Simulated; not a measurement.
# Cr (Cmcm): notebook, part 2 of 2

Earlier steps stand in the parts before.

## Step 6: Single point, PBEsol, collinear spin, ferromagnetic start

The input, input.yaml:

```yaml
crystal:
  lattice:
    - [1.147050505, -2.46702512, 0.0]
    - [1.147050505, 2.46702512, 0.0]
    - [0.0, 0.0, 4.06431074]
  atoms:
    - { symbol: Cr, position: [0.87053258, 0.12946742, 0.75], spin: 4.5 }
    - { symbol: Cr, position: [0.12946742, 0.87053258, 0.25], spin: 4.5 }
hamiltonian:
  xc: pbesol
  pseudopotentials: { kind: paw }
magnetization:
  spin_polarized: true
  initial_magnetization: 9.0
  spin_locking: { lock_magnetization: hard }
kpoints:
  mp_grid: { grid: [11, 11, 6] }
scf:
  occupations: { method: fermi_dirac, width: 0.05 }
  lower_state_search: "off"
output:
  forces: true
  stress: true
  eigenvalues: true
  write_density: true
  write_potential: true
  elf: true
  volumetric_format: npy
```

Potentials or basis: built-in PAW.

Launch:

```sh
$ dft run input.yaml --threads 2 --pin off --max-ram 5632MiB --backend cpu --events-out ev --progress --plain --runs-dir out
```

The program printed:

```text
Warning: output.stress: scf.convergence.dr2_threshold = 1e-7 eV (the SCF's general default) is looser than the 2e-10 eV advised for a printed stress (1e-10 eV for each atom of the cell: 2). What an SCF threshold leaves in a stress goes as its square root, and in the free energy as the threshold itself, and one threshold admits the most on a small cell: of the crystals measured, under no hybrid functional and no lock of the moments, on runs that ended without the residual-converged pass, on stresses that held no estimate of that error, the worst erred by over 100 MPa in a component at 1e-7 eV an atom and by under 5 at 1e-10. Set scf.convergence.dr2_threshold to 2e-10 eV or tighter. The threshold is an SCF's pass mark: one that does not reach it within its budget of iterations ends unconverged, or closes short of it on a stop that the run arms, and scf.convergence.dr2_threshold's page says what that costs each kind of run
Warning: RAYON_NUM_THREADS=2 ignored (pool sized by the plan → 2); use --threads N
Engine: dft, aarch64-unknown-linux-gnu
Pseudopotentials: kind: paw
Pseudopotential: Cr, paw, valence charge 14, recommended cutoff 420 eV (normal), Cr.paw
Functional definition: PBEsol
  exchange = pbesol_x
  correlation = pbesol_c
Crystal: 2 atoms, lattice volume = 23.002 Å³
Basis set: ecut = 420 eV, 459 PW (Γ), exchange–correlation on 40×40×60 points (8 copies of the dense FFT grid, shifted against one another)
Bands: 23, of which v1, the nominal top of the filled ones, is band 14 counted from 1 (13 counted from 0)
Symmetry: 8 space group operations
Space group: Cmcm (ITA 63), of the structure as read, at distance tolerance 2.8e-5 Å
Magnetic group: BNS 63.457 (UNI 555), of the structure as read, at distance tolerance 2.8e-5 Å
k-points: 144 of 726
Non-local potential: Cr, projectors of the file, l = 0: 3, l = 1: 2, l = 2: 3, l = 3: 1
PAW form: soft (Blöchl's): semilocal exchange-correlation on the pseudo side does not see the compensation charge
PAW frozen core: Cr, regenerated for the run's functional, and the local potential with it (the file was generated under x = pbe(κ = 0.804, μ = 0.2195149727645171), c = pbe(β = 0.06672455060314922))
PAW one-centre angular grid: Cr, 590 points (default); XC on 64 Gauss nodes
Initial density: superposition of atomic densities (chi_scale 0.1, normalization cell)
Starting moments: Σ|m| = 9 μB on 2 of 2 sites
Initial wavefunctions: pseudopotential atomic-orbital guess
Functional: x = pbesol(κ = 0.804, μ = 0.12345679012345678), c = pbesol(β = 0.046)
iter 1 solved again at ethr=2.90e-3 eV; its pass at ethr=3.10e-3 eV (dr2=8.13e-1 eV) is discarded
SCF iter   1: F=—  HF=-6689.514716 eV  |F-HF|=—  |Δ(HF+E_count)|=         —  Δρ=1.28e-1 (↑1.28e-1 ↓7.83e-2)  dr2=8.13e-1  dr2_m=2.18e0  M=9.000 μB ∫|m|=9.000 μB  β_m=0.30  ethr=2.90e-3  ⟨swp⟩=1.0  Hψ=32160  notcnv=0
preconditioner: auto → none  [metal: Δε(μ)=0.007 eV  Ē_g=11.096 eV  σ=0.050 eV  W_gap=0.03  n_scr=4 (ndim 8)  ℏωp=26.8 eV  f_vac=0.000  D(μ)=1.70/eV (n_scr^D=22)  sad-step TF]
SCF iter   2: F=—  HF=-6689.857433 eV  |F-HF|=—  |Δ(HF+E_count)|=   3.43e-1  Δρ=8.74e-2 (↑8.74e-2 ↓5.79e-2)  dr2=3.82e-1  dr2_m=1.06e0  M=9.000 μB ∫|m|=9.000 μB  β_m=0.64  ethr=2.90e-3  ⟨swp⟩=2.0  Hψ=9127  notcnv=0
SCF iter   3: F=—  HF=-6690.214305 eV  |F-HF|=—  |Δ(HF+E_count)|=   3.57e-1  Δρ=7.30e-3 (↑7.30e-3 ↓3.44e-3)  dr2=1.20e-2  dr2_m=3.91e-3  M=9.000 μB ∫|m|=9.000 μB  β_m=0.63  ethr=1.37e-3  ⟨swp⟩=2.2  Hψ=10866  notcnv=0  defer=1
SCF iter   4: F=—  HF=-6690.215348 eV  |F-HF|=—  |Δ(HF+E_count)|=   1.04e-3  Δρ=3.49e-3 (↑3.49e-3 ↓1.59e-3)  dr2=2.29e-3  dr2_m=4.83e-4  M=9.000 μB ∫|m|=9.000 μB  β_m=0.71  ethr=4.28e-5  ⟨swp⟩=2.3  Hψ=13820  notcnv=0  defer=71
SCF iter   5: F=—  HF=-6690.216431 eV  |F-HF|=—  |Δ(HF+E_count)|=   1.08e-3  Δρ=4.59e-4 (↑1.73e-4 ↓4.59e-4)  dr2=1.87e-5  dr2_m=1.40e-5  M=9.000 μB ∫|m|=9.000 μB  β_m=0.83  ethr=8.17e-6  ⟨swp⟩=2.5  Hψ=12042  notcnv=0  defer=76
SCF iter   6: F=—  HF=-6690.216584 eV  |F-HF|=—  |Δ(HF+E_count)|=   1.52e-4  Δρ=1.17e-4 (↑3.31e-5 ↓1.17e-4)  dr2=1.54e-6  dr2_m=9.00e-7  M=9.000 μB ∫|m|=9.000 μB  β_m=0.86  ethr=6.69e-8  ⟨swp⟩=2.0  Hψ=10625  notcnv=0  defer=76
SCF iter   7: F=—  HF=-6690.216593 eV  |F-HF|=—  |Δ(HF+E_count)|=   9.14e-6  Δρ=2.31e-5 (↑9.90e-6 ↓2.31e-5)  dr2=6.57e-8  dr2_m=4.83e-8  M=9.000 μB ∫|m|=9.000 μB  β_m=0.92  ethr=3.57e-10  ⟨swp⟩=5.8  Hψ=34605  notcnv=0
SCF iter   8: F=-6690.216593 eV  HF=-6690.216593 eV  |F-HF|=3.42e-9  |Δ(HF+E_count)|=   2.78e-7  Δρ=5.60e-6 (↑4.40e-6 ↓5.60e-6)  dr2=6.45e-9  dr2_m=3.22e-9  M=9.000 μB ∫|m|=9.000 μB  ethr=2.35e-10  ⟨swp⟩=7.2  Hψ=34315  notcnv=0
SCF 1 converged in 8 iterations: F = -6690.216593 eV  dr2 = 6.45e-9
SCF converged after 8 iterations
Stability checked in part: among states of this total moment the steps that led to this state did not find it unstable. No probe was made; neither looks for a lower state of another moment (fixed_total_moment; see scf.lower_state_search)
Magnetization: 9.0000 μB (18.5000 up, 9.5000 down)
Absolute magnetization: 9.0000 μB (∫|ρ↑−ρ↓|, with the PAW one-centre terms)
Spin contamination: 0.0023 ħ² per cell (⟨S²⟩ above its minimum at these occupations)
Per-site moments (μB) at R_I (Å): [(3.5591910367834565, 0.946316666625), (3.5591910367834565, 0.946316666625)]
Free energy (F): -6690.216593 eV
Harris-Foulkes:  -6690.216593 eV  (|F-HF|=3.42e-9)
Internal energy: -6690.202402 eV  (E = F + TS)
E sigma→0 (E₀):  -6690.209497 eV
Entropy (-TS):   -0.014192 eV (-7.096 meV/atom)
Fermi energy:    20.254734 (↑ 22.178580, ↓ 18.330888) eV
--- Per-component energies (eV) ---
  E_band       = -235.256248
  E_kinetic    = 705.311068
  E_local      = -2434.677920  (includes V_loc(G=0)·N_el)
  E_nonlocal   = 186.694032
  E_hartree    = 1085.404135
  E_xc         = -279.288975
  E_vxc        = -358.064250  (∫ρ·V_xc dr)
  E_paw        = -2352.919542  (= ΣΔE_a)
  E_vpaw       = -505.328957  (= ΣTr[D̂ρ^β])
  E_aug_tail   = 0.000738  (compensation charges beyond the density's cutoff)
  E_ewald      = -3601.045936
  E_core_change = 0.319999  (= ΣΔE_core)
  E_smearing   = -0.014192  (= −TS)
  E_closure    = 0.000000  (closes the sum)
  Σ components = -6690.216593   (vs F -6690.216593, Δ=0.00e0)
--- Forces (eV/Å), atoms counted from 1 ---
  atom   1  Cr     0.00000000     0.69933564     0.00000000
  atom   2  Cr     0.00000000    -0.69933564     0.00000000
  max |Σ_I F_I| component: 1.11e-16 eV/Å
--- Stress (GPa, compression-positive) ---
      152.863760       0.000000       0.000000
        0.000000      88.576274       0.000000
        0.000000       0.000000     116.145013
  P = ⅓ Tr σ = 119.1950 GPa (1191.950 kbar)
--- Band table (eV; the first three rows and the last of 288) ---
  k-point 0 ↑: bands = ["-51.7429", "-51.5087", "-23.7308", "-23.0402", "-22.7654", "-22.6642", "-22.5342", "-22.5212", "10.4646", "14.3275", "16.8810", "17.1476", "18.2964", "19.3814", "19.4391", "20.3817", "20.4169", "21.1042", "21.2804", "22.1020", "28.8774", "34.1444", "38.6385"]
  k-point 1 ↑: bands = ["-51.7275", "-51.5246", "-23.6634", "-23.0260", "-22.7828", "-22.7347", "-22.5333", "-22.5221", "10.7687", "14.2750", "16.8839", "17.1339", "18.5411", "18.7811", "19.1667", "20.1857", "20.2334", "21.3376", "21.4736", "21.7924", "29.9538", "34.5994", "38.6356"]
  k-point 2 ↑: bands = ["-51.6851", "-51.5680", "-23.4779", "-23.0166", "-22.8957", "-22.8298", "-22.5309", "-22.5244", "11.6211", "13.8546", "17.0008", "17.1094", "17.8498", "18.4988", "19.2059", "19.9430", "19.9760", "21.0225", "21.6662", "21.7400", "32.4169", "35.6892", "37.8489"]
  k-point 143 ↓: bands = ["-47.7549", "-47.7549", "-19.8816", "-19.8816", "-19.0580", "-19.0580", "-18.8383", "-18.8383", "17.4379", "17.4379", "19.8676", "19.8676", "21.1628", "21.1628", "24.5517", "24.5517", "25.6105", "25.6105", "25.7405", "25.7405", "31.7314", "31.7314", "38.7584"]
```

v_z.tsv:

```text
# z_ang	v_es[eV]	v_tot_up[eV]	v_tot_dn[eV]
# format = dft-planar-average/11
# xc	pbesol
# density_cutoff_ev	1680
# datasets	Cr=:simpson_from_first_knot:soft:shift=-673940
# lattice	1.147050505	-2.467025120	0.000000000
# lattice	1.147050505	2.467025120	0.000000000
# lattice	0.000000000	0.000000000	4.064310740
# sites	2
# site	24	1.147050505	-1.828226365	3.048233055
# site	24	1.147050505	1.828226365	1.016077685
0.000000	1.673682e1	4.864413e0	7.343356e0
0.135477	1.591193e1	3.865884e0	6.323584e0
0.270954	1.367426e1	1.077021e0	3.573293e0
0.406431	1.070103e1	-2.762930e0	-1.980418e-1
0.541908	7.752396e0	-6.707926e0	-4.137819e0
0.677385	5.358918e0	-1.005997e1	-7.494702e0
[... 22 lines left out ...]
3.793357	1.367426e1	1.077021e0	3.573293e0
3.928834	1.591193e1	3.865884e0	6.323584e0
```

It took 7.7 s on 2 threads of Arm Neoverse V1, shared host; peak memory 0.38 GiB.

What came out:

```
Free energy     : -6690.2166 eV
Pressure        : 119.2 GPa
Largest force   : 0.699 eV/Å
Net moment      : 9.00 μB per cell
Absolute moment : 9.00 μB per cell
Site moments    : Cr +3.56 μB
```

Forces on the atoms (eV/Å):
```
Cr   0.000  0.699  0.000
Cr   0.000 -0.699  0.000
```

Stress tensor (GPa, compression positive):
```
152.86   0.00   0.00
  0.00  88.58   0.00
  0.00   0.00 116.15
```

Caveat: the pressure on the cell as given is tens of GPa; the total moment is fixed, so each spin has its own Fermi level; the PAW data sets come from PBE, with cores solved anew for the run's functional, which leaves a small shift of forces and pressure; the thresholds are loose for stress.

## Step 7: Single point, PBEsol, collinear spin, ferromagnetic start

The input, input.yaml:

```yaml
crystal:
  lattice:
    - [1.147050505, -2.46702512, 0.0]
    - [1.147050505, 2.46702512, 0.0]
    - [0.0, 0.0, 4.06431074]
  atoms:
    - { symbol: Cr, position: [0.87053258, 0.12946742, 0.75], spin: 6.0 }
    - { symbol: Cr, position: [0.12946742, 0.87053258, 0.25], spin: 6.0 }
hamiltonian:
  xc: pbesol
  pseudopotentials: { kind: paw }
magnetization:
  spin_polarized: true
  initial_magnetization: 12.0
  spin_locking: { lock_magnetization: hard }
kpoints:
  mp_grid: { grid: [11, 11, 6] }
scf:
  occupations: { method: fermi_dirac, width: 0.05 }
  lower_state_search: "off"
output:
  forces: true
  stress: true
  eigenvalues: true
```

Potentials or basis: built-in PAW.

Launch:

```sh
$ dft run input.yaml --threads 2 --pin off --max-ram 5632MiB --backend cpu --events-out ev --progress --plain --runs-dir out
```

The program printed:

```text
Warning: output.stress: scf.convergence.dr2_threshold = 1e-7 eV (the SCF's general default) is looser than the 2e-10 eV advised for a printed stress (1e-10 eV for each atom of the cell: 2). What an SCF threshold leaves in a stress goes as its square root, and in the free energy as the threshold itself, and one threshold admits the most on a small cell: of the crystals measured, under no hybrid functional and no lock of the moments, on runs that ended without the residual-converged pass, on stresses that held no estimate of that error, the worst erred by over 100 MPa in a component at 1e-7 eV an atom and by under 5 at 1e-10. Set scf.convergence.dr2_threshold to 2e-10 eV or tighter. The threshold is an SCF's pass mark: one that does not reach it within its budget of iterations ends unconverged, or closes short of it on a stop that the run arms, and scf.convergence.dr2_threshold's page says what that costs each kind of run
Warning: RAYON_NUM_THREADS=2 ignored (pool sized by the plan → 2); use --threads N
[... 4 set-up lines as earlier in the session ...]
[... 64 lines left out ...]
  P = ⅓ Tr σ = 205.7792 GPa (2057.792 kbar)
--- Band table (eV; the first three rows and the last of 288) ---
  k-point 0 ↑: bands = ["-50.7664", "-50.5157", "-22.8924", "-22.1318", "-21.8383", "-21.7427", "-21.5854", "-21.5717", "9.9136", "14.2421", "17.3031", "17.6703", "18.7044", "18.9078", "19.9561", "20.9767", "21.0237", "21.7762", "21.9596", "22.8722", "29.2063", "33.5933", "37.8875", "39.9548"]
  k-point 1 ↑: bands = ["-50.7499", "-50.5328", "-22.8199", "-22.1166", "-21.8571", "-21.8192", "-21.5844", "-21.5726", "10.2216", "14.1258", "17.2784", "17.6517", "18.4299", "19.0287", "19.6410", "20.7640", "20.8206", "22.0332", "22.1771", "22.5227", "30.1880", "34.0682", "38.0152", "39.3576"]
  k-point 2 ↑: bands = ["-50.7045", "-50.5792", "-22.6202", "-22.1112", "-21.9891", "-21.9076", "-21.5818", "-21.5750", "11.0890", "13.5141", "17.3860", "17.6086", "17.8701", "18.8705", "19.7210", "20.5006", "20.5382", "21.6729", "22.3977", "22.4770", "32.4897", "35.1733", "37.5670", "38.1830"]
  k-point 143 ↓: bands = ["-46.0398", "-46.0398", "-18.3003", "-18.3003", "-17.4341", "-17.4341", "-17.1218", "-17.1218", "18.7031", "18.7031", "21.1823", "21.1823", "22.5277", "22.5277", "26.0511", "26.0511", "27.1510", "27.1510", "27.2250", "27.2250", "33.1774", "33.1774", "39.9863", "39.9863"]
```

Run time: 6.1 s. Hardware: 2 threads of Arm Neoverse V1, shared host; peak memory 0.38 GiB.

Results:

| Property | Result |
| --- | --- |
| Free energy | -6680.4295 eV |
| Pressure | 205.8 GPa |
| Largest force | 1.067 eV/Å |
| Net moment | 12.00 μB per cell |
| Absolute moment | 12.00 μB per cell |
| Site moments | Cr +4.34 μB |

Forces in eV/Å, atoms in the order of the input:
```
Cr   0.000  1.067  0.000
Cr   0.000 -1.067  0.000
```

Caveat: the pressure on the cell as given is tens of GPa; the total moment is fixed, so each spin has its own Fermi level; the PAW data sets come from PBE, with cores solved anew for the run's functional, which leaves a small shift of forces and pressure; forces of over 1 eV/Å show positions far from the minimum, so gaps and moduli don't describe the material at rest; the thresholds are loose for stress.

## Step 8: The runs side by side

| fixed moment (μB) | pressure (GPa) | moment (μB) | largest force (eV/Å) |
| --- | --- | --- | --- |
| 3.0 | 12.3 | 3.00 | 0.42 |
| 4.5 | 29.6 | 4.50 | 0.47 |
| 6.0 | 54.0 | 6.00 | 0.67 |
| 7.5 | 84.1 | 7.50 | 0.69 |
| 9.0 | 119.2 | 9.00 | 0.70 |
| 12.0 | 205.8 | 12.00 | 1.07 |

Alike in all rows: task single point; level PBEsol; potentials or basis built-in PAW; spin collinear, ferromagnetic start; cell as given; k mesh 11 × 11 × 6; cutoff (eV) 420; smearing fermi-dirac 0.05 eV.

Caveats: the total moment is fixed, so each spin has its own Fermi level; the PAW data sets come from PBE, with cores solved anew for the run's functional, which leaves a small shift of forces and pressure; the thresholds are loose for stress; the pressure on the cell as given is tens of GPa (some runs); forces of over 1 eV/Å show positions far from the minimum, so gaps and moduli don't describe the material at rest (some runs).

Absolute energies hang on the potentials; compare differences alone.
